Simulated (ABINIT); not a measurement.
# TePtSe (P3m1) in ABINIT: single point with PBEsol

Aim: the single point of TePtSe with PBEsol.

Program: ABINIT 10.8.3 (patched build). These are calculated values, not measurements. Logs are shortened: lines on timing, memory, paths and dates and some standing lists are left out, and cuts for length are marked. The log counts tension as positive stress, the text compression.

## (1) Starting point

The structure is trigonal, space group P3m1 (No. 156). Conventional cell: a = 3.908 Å, b = 3.908 Å, c = 5.342 Å, α = 90.00°, β = 90.00°, γ = 120.00°. Pt (site symmetry 3m) is surrounded by 3 Se at 2.59 Å and 3 Te at 2.65 Å. Around Te (site symmetry 3m) lie 3 Pt at 2.65 Å. Se (site symmetry 3m) has 3 Pt at 2.59 Å as nearest neighbours.

The cell comes from a database or a generator and needn't be the stable form of this composition.

## (2) Single point, PBEsol

run.abi

```
pp_dirpath "./"
pseudos "Pt.upf, Te.upf, Se.upf"

acell 3.9076674072 3.9076674072 5.34241448 Angstrom
rprim
     1.0000000000     0.0000000000     0.0000000000
    -0.5000000000     0.8660254038     0.0000000000
     0.0000000000     0.0000000000     1.0000000000
ntypat 3
znucl 78 52 34
natom 3
typat 1 2 3
xred
     0.3333333333     0.6666666667     0.9924856600
     0.0000000000     0.0000000000     0.2526146700
     0.6666666667     0.3333333333     0.7548986700

ecut 39.0

kptopt 1
ngkpt 6 6 4
nshiftk 1
shiftk 0.0 0.0 0.0

ixc -116133

nband 30
occopt 3
tsmear 0.05 eV

nstep 100
tolvrs 1.0e-10

iomode 3
prtwf 0
prtden 0
prteig 0
prtebands 0
prtvol 2
```

Potentials or basis: PseudoDojo NC SR PBEsol v0.4.1 standard.

Started as:

```console
$ mpirun --bind-to none -np 4 abinit run.abi > log 2>&1
```

run.abo:

```text
.Version 10.8.3 of ABINIT
 Symmetries : space group P3 m 1 (#156); Bravais hP (primitive hexag.)
================================================================================
 Values of the parameters that define the memory need of the present run
     intxc =       0    ionmov =       0      iscf =       7    lmnmax =       8
     lnmax =       8     mgfft =      60  mpssoang =       4    mqgrid =    3001
     natom =       3  nloc_mem =       1    nspden =       1   nspinor =       1
    nsppol =       1      nsym =       6    n1xccc =    2501    ntypat =       3
    occopt =       3   xclevel =       2
       mpw =        5569          nfft =      121500          nkpt =          24
================================================================================
================================================================================

--------------------------------------------------------------------------------
------------- Echo of variables that govern the present computation ------------
--------------------------------------------------------------------------------
 -outvars: echo values of preprocessed input variables --------
            acell      7.3844211907E+00  7.3844211907E+00  1.0095700218E+01 Bohr
              amu      1.95080000E+02  1.27600000E+02  7.89600000E+01
             ecut      3.90000000E+01 Hartree
              ixc     -116133
         kptrlatt        6    0    0      0    6    0      0    0    4
          kptrlen      4.03828009E+01
            natom           3
            nband          30
            ngfft          45      45      60
             nkpt          24
            nstep         100
             nsym           6
           ntypat           3
           occopt           3
           prtden           0
        prtebands           0
           prteig           0
           prtvol           2
            prtwf           0
            rprim      1.0000000000E+00  0.0000000000E+00  0.0000000000E+00
                      -5.0000000000E-01  8.6602540380E-01  0.0000000000E+00
                       0.0000000000E+00  0.0000000000E+00  1.0000000000E+00
          spgroup         156
           tolvrs      1.00000000E-10
           tsmear      1.83746611E-03 Hartree
            typat      1  2  3
           xangst     -1.9538363500E-10  2.2560928296E+00  5.3022697612E+00
                      -1.9538338653E-10  1.1280465081E-10  1.3495722709E+00
                       1.9538337034E+00  1.1280464149E+00  4.0329815855E+00
            xcart     -3.6922155964E-10  4.2633975626E+00  1.0019837694E+01
                      -3.6922109009E-10  2.1316989576E-10  2.5503219791E+00
                       3.6922105950E+00  2.1316987814E+00  7.6212306675E+00
             xred      3.3333333330E-01  6.6666666670E-01  9.9248566000E-01
[... 271 lines left out ...]
      occupation numbers for kpt#   1
   2.00000    2.00000    2.00000    2.00000    2.00000    2.00000    2.00000    2.00000
   2.00000    2.00000    2.00000    2.00000    2.00000    2.00000    2.00000    2.00000
   2.00000    2.00000    2.00000    2.00000    2.00000    2.00000    2.00000    2.00000
   0.00000    0.00000    0.00000    0.00000    0.00000    0.00000
 kpt#   2, nband= 30, wtk=  0.04167, kpt=  0.1667  0.0000  0.0000 (reduced coord)
  -3.37530   -1.68949   -1.68946   -1.68706   -1.50112   -1.50112   -1.50104   -1.50103
  -1.50101   -1.10287   -1.10283   -1.10210   -1.10208   -1.10179   -0.25214   -0.15695
   0.04479    0.06864    0.06879    0.12499    0.13443    0.16700    0.21392    0.23358
   0.26652    0.32467    0.33483    0.43207    0.46779    0.51919
      occupation numbers for kpt#   2
   2.00000    2.00000    2.00000    2.00000    2.00000    2.00000    2.00000    2.00000
[... 208 lines left out ...]
      occupation numbers for kpt#  23
   2.00000    2.00000    2.00000    2.00000    2.00000    2.00000    2.00000    2.00000
   2.00000    2.00000    2.00000    2.00000    2.00000    2.00000    2.00000    2.00000
   2.00000    2.00000    2.00000    2.00000    2.00000    2.00000    2.00000    2.00000
   2.00000    0.00000    0.00000    0.00000    0.00000    0.00000
 kpt#  24, nband= 30, wtk=  0.01389, kpt=  0.3333  0.3333  0.5000 (reduced coord)
  -3.37530   -1.68957   -1.68957   -1.68706   -1.50112   -1.50111   -1.50104   -1.50103
  -1.50101   -1.10278   -1.10276   -1.10212   -1.10209   -1.10170   -0.21234   -0.15378
   0.05408    0.05670    0.06314    0.12275    0.12597    0.13215    0.15214    0.18450
   0.18803    0.33492    0.35824    0.48038    0.50248    0.53838
      occupation numbers for kpt#  24
   2.00000    2.00000    2.00000    2.00000    2.00000    2.00000    2.00000    2.00000
   2.00000    2.00000    2.00000    2.00000    2.00000    2.00000    2.00000    2.00000
   2.00000    2.00000    2.00000    2.00000    2.00000    2.00000    2.00000    2.00000
   2.00000    0.00000    0.00000    0.00000    0.00000    0.00000
 Total charge density [el/Bohr^3]
)     Maximum=    2.4462E+00  at reduced coord.    0.7111    0.4222    0.7167
)Next maximum=    2.4462E+00  at reduced coord.    0.5778    0.2889    0.7167
)     Minimum=    1.2748E-04  at reduced coord.    0.0000    0.0000    0.2500
)Next minimum=    1.1403E-03  at reduced coord.    0.6667    0.3333    0.7500
   Integrated=    5.0000E+01

--- !EnergyTerms
iteration_state     : {dtset: 1, }
comment             : Components of total free energy in Hartree
kinetic             :  1.72602615782373E+02
hartree             :  9.39693876767816E+01
xc                  : -7.19941096126047E+01
Ewald energy        : -2.07825208904240E+02
psp_core            :  9.70563863910931E+00
local_psp           : -2.78502559585947E+02
non_local_psp       : -7.43415574085506E+01
internal            : -3.56385793413078E+02
'-kT*entropy'       : -2.50644676154534E-04
total_energy        : -3.56386044057754E+02
total_energy_eV     : -9.69775829753276E+03
band_energy         : -4.12707738647906E+01
...

 Cartesian components of stress tensor (hartree/bohr^3)
  sigma(1 1)=  7.23772393E-05  sigma(3 2)=  0.00000000E+00
  sigma(2 2)=  7.23772386E-05  sigma(3 1)=  0.00000000E+00
  sigma(3 3)=  1.11080636E-04  sigma(2 1)=  0.00000000E+00

-Cartesian components of stress tensor (GPa)         [Pressure= -2.5090E+00 GPa]
- sigma(1 1)=  2.12941190E+00  sigma(3 2)=  0.00000000E+00
- sigma(2 2)=  2.12941188E+00  sigma(3 1)=  0.00000000E+00
- sigma(3 3)=  3.26810514E+00  sigma(2 1)=  0.00000000E+00

== END DATASET(S) ==============================================================
================================================================================

 -outvars: echo values of variables after computation  --------
            acell      7.3844211907E+00  7.3844211907E+00  1.0095700218E+01 Bohr
           etotal     -3.5638604406E+02
            fcart     -9.7236967885E-29  1.6841936875E-28 -3.2347483175E-03
                       4.8618483943E-29 -8.4209684374E-29  1.7561164655E-03
                       4.8618483943E-29 -8.4209684374E-29  1.4786318520E-03
            rprim      1.0000000000E+00  0.0000000000E+00  0.0000000000E+00
                      -5.0000000000E-01  8.6602540380E-01  0.0000000000E+00
                       0.0000000000E+00  0.0000000000E+00  1.0000000000E+00
           strten      7.2377239286E-05  7.2377238552E-05  1.1108063590E-04
                       0.0000000000E+00  0.0000000000E+00  0.0000000000E+00
           xangst     -1.9538363500E-10  2.2560928296E+00  5.3022697612E+00
                      -1.9538338653E-10  1.1280465081E-10  1.3495722709E+00
                       1.9538337034E+00  1.1280464149E+00  4.0329815855E+00
             xred      3.3333333330E-01  6.6666666670E-01  9.9248566000E-01
                      -3.3333336091E-11  3.3333336091E-11  2.5261467000E-01
                       6.6666666663E-01  3.3333333337E-01  7.5489867000E-01
 Calculation completed.
```

It took 29 s on 4 MPI ranks of AMD EPYC 9R45 (Zen 5), shared host; peak memory 0.4 GiB.

Results:

* Free energy: -9697.7583 eV
* Pressure: -2.5 GPa
* Largest force: 0.166 eV/Å
* Band gap on the k mesh: none (metal or under the smearing width)
* Valence electrons inside the program's atomic spheres: Pt 14.48; Te 11.91; Se 13.17

Forces on the atoms (eV/Å):
```
Pt   0.000  0.000 -0.166
Te   0.000  0.000  0.090
Se   0.000  0.000  0.076
```
